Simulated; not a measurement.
The system is NiI2.

```xyz
3
Lattice="1.9460 1.1235 6.5447 -1.9460 1.1235 6.5447 0.0000 -2.2470 6.5447" Properties=species:S:1:pos:R:3 pbc="T T T"
I     0.0000    0.0000   14.7255
I     0.0000    0.0000    4.9085
Ni    0.0000    0.0000    0.0000
```

| Property | Result |
| --- | --- |
| Program | unnamed code |
| Task | relaxation of cell and atoms |
| Functional | BLYP |
| Dispersion | D3(BJ) |
| Potentials or basis | built-in PAW |
| Cutoff | 420 eV (not typed: the program's choice for these potentials) |
| k mesh | 8 × 8 × 8 |
| Occupations | fermi-dirac, width 0.05 eV |
| Spin | collinear spin, ferromagnetic start |
| Starting moments | [0.0, 0.0, 1.0] μB |

At the start: volume 28.62 Å³/atom.

Q: Where does the relaxation end?

A: It ends after 4 steps and the volume is 28.45 Å³/atom (-0.6 %); space group R-3m (No. 166, to 0.05 Å); moment 1.97 μB per cell.

The path:
| step | energy change (eV) | largest force (eV/Å) | volume (Å³) |
| --- | --- | --- | --- |
| 1 | 0.0000 | 0.5325 | 85.85 |
| 2 | -0.0479 | 0.0278 | 86.10 |
| 3 | -0.0490 | 0.0009 | 85.36 |
| 4 | -0.0489 | 0.0009 | 85.36 |

Final structure:
```
CELL_PARAMETERS angstrom
1.96610 1.13513 6.37463
-1.96610 1.13513 6.37463
0.00000 -2.27026 6.37463
ATOMIC_POSITIONS crystal
I 0.74717 0.74717 0.74717
I 0.25283 0.25283 0.25283
Ni 0.00000 0.00000 0.00000
```

Caveat: the plane-wave basis is chosen anew once the cell has moved, so the energies of steps on either side of that aren't comparable; the PAW data sets come from PBE, with cores solved anew for the run's functional, which leaves a small shift of forces and pressure.

Time and hardware: the BLYP+D3(BJ) cell relaxation behind this (3 atoms in its input) took 1.9 min (wall time) on 2 threads of Intel Xeon at 2.5 GHz (Skylake/Cascade Lake), with a peak memory of 0.63 GiB. Launch command: `dft run input.yaml --threads 2 --pin off --max-ram 5632MiB --backend cpu --events-out ev --progress --plain --runs-dir out`. The host was shared, and the program was a development build.
